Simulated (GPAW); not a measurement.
A run of GPAW 26.7.0 is set up as follows.

The input run.py:

```python
from ase import Atoms
from ase.calculators.mixing import SumCalculator
from ase.filters import FrechetCellFilter
from ase.io import write
from ase.optimize import BFGS
from dftd3.ase import DFTD3
from gpaw import GPAW, PW, setup_paths

setup_paths.insert(0, '.')

atoms = Atoms(['W'],
              cell=[[-1.582345, 1.582345, 1.582345],
                    [1.582345, -1.582345, 1.582345],
                    [1.582345, 1.582345, -1.582345]],
              scaled_positions=[[0.0, 0.0, 0.0]],
              pbc=True)

calc = GPAW(mode=PW(600),
            xc='PBEsol',
            kpts={'size': (12, 12, 12), 'gamma': True},
            occupations={'name': 'fermi-dirac', 'width': 0.05},
            nbands=16,
            convergence={'density': 1e-05, 'forces': 0.0001},
            maxiter=150,
            txt='gpaw.txt')
atoms.calc = SumCalculator([calc, DFTD3(method='pbesol', damping='d3zero')])
opt = BFGS(FrechetCellFilter(atoms), trajectory='relax.traj', logfile='-')
done = opt.run(fmax=0.02, steps=60)
calc.write('gs.gpw')
write('result.traj', atoms)
print('Converged:', done)
print('Cell:', atoms.cell.cellpar().round(4))
print('Volume:', round(atoms.get_volume(), 4))
print(atoms.get_scaled_positions().round(5))
```

Potentials or basis: PAW data sets generated in the run's folder for this functional, pw.

Run with:

```bash
$ gpaw-setup -f PBEsol W
$ OMP_NUM_THREADS=1 python run.py
```

Predict the dispersion energy per atom.

-0.520 eV.

Predict the space group after relaxing (to 0.05 Å).

Im-3m (No. 229).

Step by step:
```
step  energy change (eV)  largest force (eV/Å)  pressure (GPa)  volume (Å³)
   1              0.0000                0.0000           -9.90        15.85
   2             -0.0136                0.0000            3.52        15.20
   3             -0.0154                0.0000           -0.10        15.36
```

Caveat: the real-space grid changes only in steps as the cell moves; pairwise dispersion overbinds metals, which lowers pressure and volume. The run has no spin-orbit coupling, so splittings on W are missing.

Timing: a run of the PBEsol+D3 cell relaxation behind this took 24 s on one thread of Arm Neoverse V2. The host was shared, so the time is rough.
